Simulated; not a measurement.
# Li on a Mg site in MgO

Computed with a plane-wave PAW code (scalar-relativistic, PAW set soft_2): PBE, collinear spin where a state has unpaired electrons to hold, 420 eV cutoff, k-mesh 2×2×2 shifted by half a step.

The relaxed host crystal (Kohn–Sham gap 4.46 eV over the whole zone):

```xyz
2
Lattice="0.0000 2.1268 2.1268 2.1268 0.0000 2.1268 2.1268 2.1268 0.0000" Properties=species:S:1:pos:R:3 pbc="T T T"
Mg    0.0000    0.0000    0.0000
O     2.1268    2.1268    2.1268
```

Supercell of 32 atoms, rows of the matrix [[1,1,-3],[1,1,1],[1,-3,1]] times the cell vectors; Li on a Mg site at (0.000, 0.000, 0.000) in fractions of the cell above. Atoms are relaxed at the host's cell; charged cells sit in a uniform background.

Problem. How does the lattice relax around the defect, and where do the electrons go?

Solution. Distances from the Li atom (Å), by shell of the perfect crystal:

```csv
shell,perfect crystal,charge 0,charge -1
6 O,2.13,2.17,2.17
```

```
charge  moment of the cell (μB)  moment on Li (μB)  gap of the cell on the mesh (eV)                                carriers
     0                     1.00               0.00                              0.00  in a band of the host or near its edge
    -1                     0.00               0.00                              5.88                       none in the bands
```

On this mesh the host's own supercell has a gap of 5.90 eV.

At charge 0 a carrier lies in a band of the host or at its edge (levels aligned by the semicore states), so it isn't shown to be bound to the defect (semilocal functionals spread carriers too far and can miss a bound one), and no level is taken from that state.

Problem. Which charge does the defect take as the Fermi level crosses the gap?

Solution. No transition between neighbouring charges can be given. Lowest charge for a Fermi level at mid gap: -1, at the conduction band bottom: -1 (among the charges 0, -1). With the Fermi level at the valence band top the state -1 costs 3.43 eV, and 1.20 eV with the Fermi level at mid gap, which lies 2.23 eV above the valence band top; atoms are taken from and to the elements' standard states.

No formation energy is given for the neutral state, since the neutral cell holds a carrier in a band.

Relaxed cell at charge -1:

```
MgO Li_Mg charge -1
1.0
    -4.2536   -4.2536    4.2536
     4.2536    4.2536    4.2536
    -4.2536    4.2536   -4.2536
Li Mg O
1 15 16
Direct
  0.7500 0.5000 0.7500
  0.9973 0.5000 0.5027
  0.7500 0.7473 0.5027
  0.2500 0.5000 0.2500
  0.9973 0.7473 0.2446
  0.7500 0.0000 0.2500
  0.5027 0.5000 0.9973
  0.2446 0.7473 0.9973
  0.9973 0.9946 0.9973
  0.7500 0.2527 0.9973
  0.5027 0.7473 0.7500
  0.2500 0.0000 0.7500
  0.9973 0.2527 0.7500
  0.5027 0.0054 0.5027
  0.2554 0.2527 0.5027
  0.5027 0.2527 0.2554
  0.0055 0.5000 0.0055
  0.2500 0.5000 0.7500
  0.0055 0.7555 0.7500
  0.4945 0.5000 0.4945
  0.2500 0.7500 0.5000
  0.0000 0.0000 0.5000
  0.7500 0.5000 0.2500
  0.5000 0.7500 0.2500
  0.2500 0.0000 0.2500
  0.0000 0.2500 0.2500
  0.7500 0.7555 0.0055
  0.5000 0.0000 0.0000
  0.2500 0.2500 0.0000
  0.7500 0.0000 0.7500
  0.4945 0.2445 0.7500
  0.7500 0.2445 0.4945
```

Caveats: semilocal functionals make gaps too small, which shifts levels too; small supercell, so energies and levels can be off by tenths of an eV; the atoms kept the symmetry of the start, so a distorted state could lie lower; the program doubts the potential alignment, as is usual in cells this small.

Cost: 6 of the runs behind this needed 0.63 to 17 s of wall time each (median 2.8 s), on 8 threads of Arm Neoverse V1. Among them: PBE single point (32 atoms), 1.5 s; PBE cell relaxation (2 atoms), 1.9 s; PBE phonon run, 4.5 s; PBE relaxation (2 runs, 32 atoms), 3.6 to 17 s each. Launch command: `dft run input.yaml --threads 8 --pin off --max-ram 16384MiB --backend cpu --events-out ev --progress --plain --runs-dir out`. This isn't a like-for-like benchmark. The machines were shared with other jobs. The program was a development build.
